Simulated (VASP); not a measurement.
# Li2S (Fm-3m) in VASP: notebook, part 2 of 2

VASP 6.6.1. Earlier steps stand in the parts before.

## Step 5: Single point, PBE

The input, INCAR:

```
SYSTEM = Li2S
PREC = Accurate
ENCUT = 350
EDIFF = 1E-6
ISMEAR = 0
SIGMA = 0.02
LREAL = .False.
LASPH = .True.
NELM = 80
ALGO = Normal
ISIF = 2
LWAVE = .False.
LCHARG = .False.
GGA = PE
NBANDS = 11
```

The input, KPOINTS:

```
Automatic mesh
0
Gamma
  4 4 4
  0 0 0
```

The input, POSCAR:

```
Li2S
1.0
    0.0000000000      2.8445000000      2.8445000000
    2.8445000000      0.0000000000      2.8445000000
    2.8445000000      2.8445000000      0.0000000000
S Li
1 2
Direct
    0.0000000000      0.0000000000      0.0000000000
    0.7500000000      0.7500000000      0.7500000000
    0.2500000000      0.2500000000      0.2500000000
```

Potentials or basis: VASP PAW PBE potentials, release 64 (S_GW, Li_GW).

Started as:

```sh
> cat potpaw_PBE.64/S_GW/POTCAR potpaw_PBE.64/Li_GW/POTCAR > POTCAR
> mpirun -np 1 vasp_std > vasp.out
```

OUTCAR:

```text
SYSTEM = Li2S
   PREC = Accurate
   ENCUT = 350
   EDIFF = 1E-6
   ISMEAR = 0
   LREAL = .False.
   LASPH = .True.
   NELM = 80
   ISIF = 2
   GGA = PE

 ion  position               nearest neighbor table
   1  0.000  0.000  0.000-   2 2.46   2 2.46   2 2.46   2 2.46   3 2.46   3 2.46   3 2.46   3 2.46

   2  0.750  0.750  0.750-   1 2.46   1 2.46   1 2.46   1 2.46   3 2.84   3 2.84   3 2.84   3 2.84
                             3 2.84   3 2.84
   3  0.250  0.250  0.250-   1 2.46   1 2.46   1 2.46   1 2.46   2 2.84   2 2.84   2 2.84   2 2.84
                             2 2.84   2 2.84

  LATTYP: Found a face centered cubic cell.
 ALAT       =     5.6890000000

  Lattice vectors:

 A1 = (   0.0000000000,   2.8445000000,   2.8445000000)
 A2 = (   2.8445000000,   0.0000000000,   2.8445000000)
 A3 = (   2.8445000000,   2.8445000000,   0.0000000000)

Analysis of symmetry for initial positions (statically):
=====================================================================
 Subroutine PRICEL returns:
 Original cell was already a primitive cell.

 Routine SETGRP: Setting up the symmetry group for a
 face centered cubic supercell.

 Subroutine GETGRP returns: Found 48 space group operations
[... 166 lines left out ...]
      6       5.8049      0.00000
      7       5.8049      0.00000
      8       5.8049      0.00000
      9      10.7078      0.00000
     10      10.7078      0.00000
     11      12.0458      0.00000
[... 85 lines left out ...]
 k-point     8 :      -0.2500    0.5000    0.2500
  band No.  band energies     occupation
      1     -10.8810      2.00000
      2      -2.2543      2.00000
      3      -2.2543      2.00000
      4      -2.1854      2.00000
      5       5.0618      0.00000
      6       6.8883      0.00000
      7       8.4598      0.00000
      8       8.4598      0.00000
      9      11.5376      0.00000
     10      11.5376      0.00000
     11      12.1546      0.00000

------------------------ aborting loop because EDIFF is reached ----------------------------------------

  FORCE on cell =-STRESS in cart. coord.  units (eV):
  Direction    XX          YY          ZZ          XY          YZ          ZX
  --------------------------------------------------------------------------------------
  -------------------------------------------------------------------------------------
  Total        0.1505895      0.1505895      0.1505895     -0.0000000      0.0000000     -0.0000000
  in kB        5.2415226      5.2415226      5.2415226     -0.0000000      0.0000000     -0.0000000
  external PRESSURE =       5.2415226 kB  Pullay stress =       0.0000000 kB

 VOLUME and BASIS-vectors are now :
 -----------------------------------------------------------------------------
  energy-cutoff  :      350.00
  volume of cell :       46.03
      direct lattice vectors                 reciprocal lattice vectors
     0.000000000  2.844500000  2.844500000    -0.175777817  0.175777817  0.175777817
     2.844500000  0.000000000  2.844500000     0.175777817 -0.175777817  0.175777817
     2.844500000  2.844500000  0.000000000     0.175777817  0.175777817 -0.175777817

 POSITION                                       TOTAL-FORCE (eV/Angst)
 -----------------------------------------------------------------------------------
      0.00000      0.00000      0.00000        -0.000000      0.000000     -0.000000
      4.26675      4.26675      4.26675         0.000000      0.000000      0.000000
      1.42225      1.42225      1.42225        -0.000000     -0.000000     -0.000000
 -----------------------------------------------------------------------------------
    total drift:                               -0.000000      0.000000      0.000000

  FREE ENERGIE OF THE ION-ELECTRON SYSTEM (eV)
  ---------------------------------------------------
  free  energy   TOTEN  =       -11.9695844837 eV

  energy  without entropy=      -11.9695844837  energy(sigma->0) =      -11.96958448
```

stdout:

```text
POSCAR found type information on POSCAR S Li
 POSCAR found :  2 types and       3 ions
 scaLAPACK will be used
 LDA part: xc-table for (Slater+PW92), standard interpolation
 POSCAR, INCAR and KPOINTS ok, starting setup
 FFT: planning ... GRIDC
 FFT: planning ... GRID_SOFT
 FFT: planning ... GRID
 WAVECAR not read
 entering main loop
```

It took 4.3 s on 1 thread of AMD EPYC 9R45 (Zen 5), shared host; peak memory 0.12 GiB.

What came out:

* Free energy: -11.9696 eV
* Pressure: 0.5 GPa
* Band gap on the k mesh: 3.38 eV, indirect (least direct gap 4.29 eV)

Caveat: the k mesh is coarse (spacing up to 0.48 Å⁻¹), so the values aren't converged. A k mesh can miss the band edges.

## Step 6: The reference run

An earlier run on the cell as given: functional PBE; potentials or basis VASP PAW PBE potentials, release 64 (S, Li_sv); cutoff 520 eV; k mesh 8 × 8 × 8; occupations fermi-dirac, width 0.05 eV; no spin polarisation.

* Band gap on the k mesh: 3.39 eV, indirect (least direct gap 4.30 eV)

## Step 7: The runs side by side

| task | level | potentials or basis | k mesh | cutoff (eV) | smearing | supercell matrix | temperature | mesh quality | gap on the mesh (eV) | pressure (GPa) |
| --- | --- | --- | --- | --- | --- | --- | --- | --- | --- | --- |
| single point | PBEsol | VASP PAW PBE potentials, release 64 (S, Li) | 8 × 8 × 8 | 500 | gaussian 0.02 eV | - | - | not flagged | 3.22 | -0.5 |
| molecular dynamics | PBE | VASP PAW PBE potentials, release 64 (S, Li) | 3 × 3 × 3 | 400 | fermi-dirac 0.05 eV | [2, 0, 0, 0, 2, 0, 0, 0, 1] | 1500 | coarse | - | - |
| single point | PBE | VASP PAW PBE potentials, release 64 (S_GW, Li_GW) | 4 × 4 × 4 | 350 | gaussian 0.02 eV | - | - | coarse | 3.38 | 0.5 |
| single point | PBE | VASP PAW PBE potentials, release 64 (S, Li_sv) | 8 × 8 × 8 | 520 | fermi-dirac 0.05 eV | - | - | not flagged | 3.39 | - |

Alike in all rows: no spin polarisation; cell as given.

Caveats: some runs use coarse meshes; the PAW data sets were made with another functional, which shifts forces and pressure a little (some runs); the cutoff is under 1.25 times the usual one of these potentials, so pressure, stress and relaxed cells hold a basis-set (Pulay) error (some runs).

Total energies depend on the potentials used, so only differences within one code and one set of settings carry meaning.
